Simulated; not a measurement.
## CaHBr: ab initio molecular dynamics

All numbers below come from DFT PBE+D3(BJ), scalar-relativistic, plane waves, PAW. Settings: plane waves to 420 eV, k-mesh 2×1×2 (shifted by 0.5, 0.0, 0.5 steps), Fermi–Dirac smearing 0.039 eV. The mesh is coarse. No spin polarisation.

18 atoms, starting at 1.01 times the perfect crystal's volume (space group P4/nmm, the cell as given, not relaxed at this level); Langevin thermostat at 450 K (friction 0.005 fs⁻¹), fixed cell; 115 steps of 1 fs. The run is short and not equilibrated. The time step is on the long side.

First frame:

```yaml
crystal:
  lattice:
    - [-3.87082, -3.87082, 0.00000]
    - [0.00000, 0.00000, 7.93728]
    - [-3.87082, 7.74163, 0.00000]
  atoms:
    - { symbol: Ca, position: [0.50000, 0.14000, 0.50000] }
    - { symbol: Ca, position: [0.16667, 0.14000, 0.83333] }
    - { symbol: Ca, position: [0.83333, 0.14000, 0.16667] }
    - { symbol: Ca, position: [0.33333, 0.86000, 0.16667] }
    - { symbol: Ca, position: [0.00000, 0.86000, 0.50000] }
    - { symbol: Ca, position: [0.66667, 0.86000, 0.83333] }
    - { symbol: H, position: [0.66667, 0.00000, 0.33333] }
    - { symbol: H, position: [0.33333, 0.00000, 0.66667] }
    - { symbol: H, position: [0.00000, 0.00000, 0.00000] }
    - { symbol: H, position: [0.16667, 0.00000, 0.33333] }
    - { symbol: H, position: [0.83333, 0.00000, 0.66667] }
    - { symbol: H, position: [0.50000, 0.00000, 0.00000] }
    - { symbol: Br, position: [0.50000, 0.67000, 0.50000] }
    - { symbol: Br, position: [0.16667, 0.67000, 0.83333] }
    - { symbol: Br, position: [0.83333, 0.67000, 0.16667] }
    - { symbol: Br, position: [0.33333, 0.33000, 0.16667] }
    - { symbol: Br, position: [0.00000, 0.33000, 0.50000] }
    - { symbol: Br, position: [0.66667, 0.33000, 0.83333] }
```

* Mean temperature over the second half: 261 K
* Mean pressure over the second half (kinetic part included): -1.1 GPa
* Mean potential energy above the perfect crystal (as given, at volume ratio 1; besides heat the difference comes from the crystal's own forces of up to 1.13 eV/Å; its own run had another smearing, without effect beside its gap): 21 meV/atom
* Mean-square drift of Br from first to last step (mean shift of all atoms removed): 0.04 Å²
* Mean-square drift of Ca from first to last step (mean shift of all atoms removed): 0.07 Å²
* Mean-square drift of H from first to last step (mean shift of all atoms removed): 0.04 Å²

Along the run (potential energy from its first value; pressure with the kinetic part):

| t (fs) | T (K) | ΔE_pot (meV/atom) | P (GPa) |
| --- | --- | --- | --- |
| 0.0 | 425 | 0.0 | -0.3 |
| 4.0 | 369 | 7.9 | -0.4 |
| 8.0 | 348 | 13.0 | -0.4 |
| 12.0 | 444 | 1.2 | -0.5 |
| 16.0 | 480 | -9.6 | -0.7 |
| 20.0 | 507 | -11.3 | -0.8 |
| 24.0 | 488 | -9.7 | -0.8 |
| 28.0 | 506 | -9.7 | -0.8 |
| 32.0 | 523 | -12.6 | -0.9 |
| 36.0 | 506 | -13.7 | -0.9 |
| 40.0 | 451 | -9.2 | -0.9 |
| 44.0 | 396 | -0.9 | -0.9 |
| 48.0 | 319 | 6.8 | -0.9 |
| 52.0 | 242 | 13.4 | -1.0 |
| 56.0 | 237 | 18.5 | -1.0 |
| 60.0 | 202 | 23.0 | -1.1 |
| 64.0 | 176 | 24.6 | -1.1 |
| 68.0 | 205 | 24.6 | -1.0 |
| 72.0 | 181 | 26.7 | -1.0 |
| 76.0 | 163 | 30.0 | -0.9 |
| 80.0 | 188 | 30.6 | -0.9 |
| 84.0 | 210 | 28.2 | -1.0 |
| 88.0 | 273 | 24.0 | -1.1 |
| 92.0 | 307 | 21.8 | -1.2 |
| 96.0 | 290 | 18.8 | -1.3 |
| 100.0 | 328 | 11.9 | -1.4 |
| 104.0 | 371 | 5.7 | -1.4 |
| 108.0 | 361 | 6.9 | -1.3 |
| 112.0 | 330 | 11.1 | -1.2 |

Wall times with 18 atoms in the input: PBE+D3(BJ) single point, 0.92 s; PBE+D3(BJ) dynamics run, 62 s. They ran on 4 threads (processor not recorded). Launch command: `dft run input.yaml --threads 4 --pin off --max-ram 5120MiB --backend cpu --events-out ev --progress --plain --runs-dir out`. This isn't a like-for-like benchmark. The program was a development build.
